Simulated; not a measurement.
# Cu2S (Fm-3m): zero-pressure volume and bulk modulus with RPBE

One table from this session's results is given with a row withheld; the runs are named, their logs left out.

Computed with an electronic-structure code (DFT RPBE, scalar-relativistic, plane waves, PAW, unless a step's input says otherwise).

### The structure to begin with

It takes space group Fm-3m (No. 225, cubic). Conventional cell: a = 5.553 Å, b = 5.553 Å, c = 5.553 Å, α = 90.00°, β = 90.00°, γ = 90.00°. Cu (site symmetry -43m) is surrounded by 4 S at 2.40 Å. S (site symmetry m-3m) is surrounded by 8 Cu at 2.40 Å.

Structure file:

```cif
data_structure
_symmetry_space_group_name_H-M 'P 1'
_symmetry_Int_Tables_number 1
_cell_length_a 3.9265
_cell_length_b 3.9265
_cell_length_c 3.9265
_cell_angle_alpha 60.000
_cell_angle_beta 60.000
_cell_angle_gamma 60.000
_cell_volume 42.81
loop_
_atom_site_label
_atom_site_type_symbol
_atom_site_fract_x
_atom_site_fract_y
_atom_site_fract_z
_atom_site_occupancy
Cu1 Cu 0.75000 0.75000 0.75000 1
Cu2 Cu 0.25000 0.25000 0.25000 1
S1 S 0.00000 0.00000 0.00000 1
```

An earlier run on this cell at PBE gave 1.33 GPa at 14.269 Å³/atom (8×8×8 mesh), metallic.

Set-up of the first run:

Contents of input.yaml:

```yaml
crystal:
  lattice:
    - [0.0, 2.7764781239, 2.7764781239]
    - [2.7764781239, 0.0, 2.7764781239]
    - [2.7764781239, 2.7764781239, 0.0]
  atoms:
    - { symbol: Cu, position: [0.75, 0.75, 0.75] }
    - { symbol: Cu, position: [0.25, 0.25, 0.25] }
    - { symbol: S, position: [0.0, 0.0, 0.0] }
basis:
  ecutwfc: 420
  ecutrho_ratio: 4
kpoints:
  mp_grid: { grid: [8, 8, 8] }
hamiltonian:
  xc: rpbe
scf:
  occupations: { method: gaussian, width: 0.05 }
output:
  forces: true
  stress: true
  eigenvalues: true
```

Command:

```console
> dft run input.yaml --threads 4 --pin off --max-ram 8192MiB --backend cpu --events-out ev --progress --plain --runs-dir out
```

Among the steps run: At the given cell; Stepping to 14.734 Å³/atom; Stepping to 15.011 Å³/atom; Volume × 0.98 of the new zero; Volume × 1.02 of the new zero; Volume × 0.96 of the new zero; Volume × 1.04 of the new zero.

One of the session's tables, all rows but one given; the rest of the session is left out.

It belongs to the step «Energy and pressure against volume». 

```
volume (Å³/atom)  energy (meV/atom)  pressure (GPa)
          14.411               6.95            3.84
          14.711               1.71            1.82
          15.011               0.00            0.02
          15.312                  ?               ?
          15.612               5.79           -2.99
```

Estimate the missing values for volume (Å³/atom) = 15.312.

Worked estimate for «energy (meV/atom)». A straight line through the neighbours (15.011, 0.00) and (15.612, 5.79) gives 0.00 + (5.79 − 0.00) × (15.312 − 15.011) / (15.612 − 15.011) = 2.90; a parabola fitted to 3 rows on both sides gives 1.36.

**Answer.** energy (meV/atom): 1.50; pressure (GPa): -1.57. In «energy (meV/atom)» the line misses by +1.40 and the parabola by -0.14.

Wall-clock times with 3 atoms in the input, where recorded: RPBE single point (7 runs), 0.81 to 0.87 s each; PBE single point, 0.86 s. They ran on 4 threads of Arm Neoverse V1. Each time covers all that its run computed. The hosts were shared, so the times are rough. The program was a development build.
